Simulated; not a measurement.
A run on Si that went wrong

Intended: Si, PBE, plane waves and PAW. The input:

```yaml
crystal:
  lattice:
    - [-3.3109, 3.3109, 3.3109]
    - [3.3109, -3.3109, 3.3109]
    - [3.3109, 3.3109, -3.3109]
  atoms:
    - { symbol: Si, position: [0.206, 0.206, 0.206] }
    - { symbol: Si, position: [0.5, 0.0, 0.294] }
    - { symbol: Si, position: [0.294, 0.5, 0.0] }
    - { symbol: Si, position: [0.0, 0.294, 0.5] }
    - { symbol: Si, position: [0.794, 0.794, 0.794] }
    - { symbol: Si, position: [0.5, 0.0, 0.706] }
    - { symbol: Si, position: [0.706, 0.5, 0.0] }
    - { symbol: Si, position: [0.0, 0.706, 0.5] }
basis:
  ecutwfc: 420
kpoints:
  mp_grid: { grid: [8, 8, 8] }
hamiltonian:
  xc: pbe
scf:
  occupations: { method: gaussian, width: 0.1 }
  max_iter: 2
  convergence: { accept_max_iter: true }
  initial_density: { chi_scale: 0, normalization: atom }
output:
  forces: true
  stress: true
  eigenvalues: true
```

Command:

```bash
dft run input.yaml --threads 2 --pin off --max-ram 5120MiB --backend cpu --events-out ev --progress --plain --runs-dir out
```

The program printed (HF is the Harris–Foulkes energy, dr2 the density residual in eV):

```text
Warning: output.stress: scf.convergence.accept_max_iter lets an SCF close with its threshold on dr2 unmet. What such a close leaves in the stress no threshold then bounds, and a free energy that looks settled does not show it. To mend it, remove scf.convergence.accept_max_iter
Pseudopotential: Si, paw, valence charge 4, recommended cutoff 420 eV (normal)
Crystal: 8 atoms, lattice volume = 145.177 Å³
Basis set: ecut = 420 eV, 2899 PW (Γ), exchange–correlation on 80×80×80 points (8 copies of the dense FFT grid, shifted against one another)
Bands: 24, of which v1, the nominal top of the filled ones, is band 16 counted from 1 (15 counted from 0)
Symmetry: 24 space group operations
Space group: Ia-3 (ITA 206), of the structure as read, at distance tolerance 5.3e-5 Å
k-points: 35 of 512
Initial density: superposition of atomic densities
SCF iter   1: HF=-5085.774647 eV  Δρ=4.50e-2  dr2=2.68e0
SCF iter   2: F=-5085.115631 eV  HF=-5085.360528 eV  Δρ=2.53e-2  dr2=8.18e-1
stopped at the declared iteration budget: scf.max_iter = 2 spent with dr2 = 8.2e-1 eV against the standard gate 1.0e-7 eV (scf.convergence.accept_max_iter; the run is reported unconverged — every observable carries the unconverged density's error)
SCF 1 stopped at its iteration budget after 2 iterations (unconverged): F = -5085.115631 eV  dr2 = 8.18e-1
SCF stopped at the declared iteration budget after 2 iterations (unconverged)
Free energy (F): -5085.115631 eV
E sigma→0 (E₀):  -5085.113828 eV
Entropy (-TS):   -0.003606 eV (-0.451 meV/atom)
Fermi energy:    7.508508 eV
--- Forces (eV/Å), atoms counted from 1 ---
  atom   1  Si    -0.20059782    -0.20059782    -0.20059782
  atom   2  Si     0.20059782     0.20059782    -0.20059782
  atom   3  Si    -0.20059782     0.20059782     0.20059782
  atom   4  Si     0.20059782    -0.20059782     0.20059782
  atom   5  Si     0.20059782     0.20059782     0.20059782
  atom   6  Si    -0.20059782    -0.20059782     0.20059782
  atom   7  Si     0.20059782    -0.20059782    -0.20059782
  atom   8  Si    -0.20059782     0.20059782    -0.20059782
--- Stress (GPa, compression-positive) ---
        0.461851       0.000000       0.000000
        0.000000       0.461851       0.000000
        0.000000       0.000000       0.461851
  P = ⅓ Tr σ = 0.4619 GPa (4.619 kbar)
```

Task: What is wrong, and how is it cured?

Result: The fault is an unconverged density accepted at the iteration limit. The numbers come from a density that isn't self-consistent. The cure is a higher limit and no acceptance.

The change to the input (which also takes the starting density of the reference run):

```diff
 scf:
-  max_iter: 2
-  convergence: { accept_max_iter: true }
-  initial_density: { chi_scale: 0, normalization: atom }
```

With the mended input the run converges and gives no gap, a largest force of 0.179 eV/Å.

The mended run took 14 s on 2 threads of AMD EPYC (Zen 3), on a shared host, peak memory 0.46 GiB.

This form isn't the element's structure at ambient conditions.